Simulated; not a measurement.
Crystal: FeO.

```
Fe O
1.0
    -1.60210    1.60210    2.08339
     1.60210   -1.60210    2.08339
     1.60210    1.60210   -2.08339
Fe O
1 1
Direct
  0.00000 0.00000 0.00000
  0.50000 0.50000 0.00000
```

The cell comes from a database or a generator and needn't be the stable form of this composition.

Base run:

```yaml
Program: an electronic-structure code
Functional: PBEsol
Potentials_or_basis: built-in PAW
Cutoff: "420 eV (not typed: the program's choice for these potentials)"
k_mesh: 10 × 10 × 10
Occupations: fermi-dirac, width 0.05 eV
Spin: collinear spin, ferromagnetic start
Starting_moments: "[4.5, 0.0] μB"
Fixed_moment: 4.5 μB
```

Its results: pressure -6.3 GPa; site moments Fe +3.58; O +0.47 μB.

After a change of settings the same cell gave: pressure 32.7 GPa; site moments Fe +4.14; O +0.87 μB. Which change was it?
A. fixed moment from 4.5 μB to 0.8 μB; moments at the start from [4.5, 0.0] to [0.8, 0.0]
B. fixed moment from 4.5 μB to 6 μB; moments at the start from [4.5, 0.0] to [6.0, 0.0]
C. fixed moment from 4.5 μB to 1.5 μB; moments at the start from [4.5, 0.0] to [1.5, 0.0]
D. k mesh from 10 × 10 × 10 to 12 × 12 × 12; fixed moment from 4.5 μB to none

B.

Caveats: the total moment is fixed, so each spin has its own Fermi level; a cell with one magnetic atom can't hold antiferromagnetic order, which such compounds often take; the PAW data sets come from PBE, with cores solved anew for the run's functional, which leaves a small shift of forces and pressure; the thresholds are loose for stress; the pressure on the cell as given is tens of GPa (some runs).

Timing: 8 timed runs behind this (PBEsol single point; inputs of 2 atoms) took 3.4 to 10 s of wall time each (median 4.7 s), on 2 threads of Arm Neoverse V1. Launch command: `dft run input.yaml --threads 2 --pin off --max-ram 5632MiB --backend cpu --events-out ev --progress --plain --runs-dir out`. The hosts were shared, so the times are rough. The program was a development build.
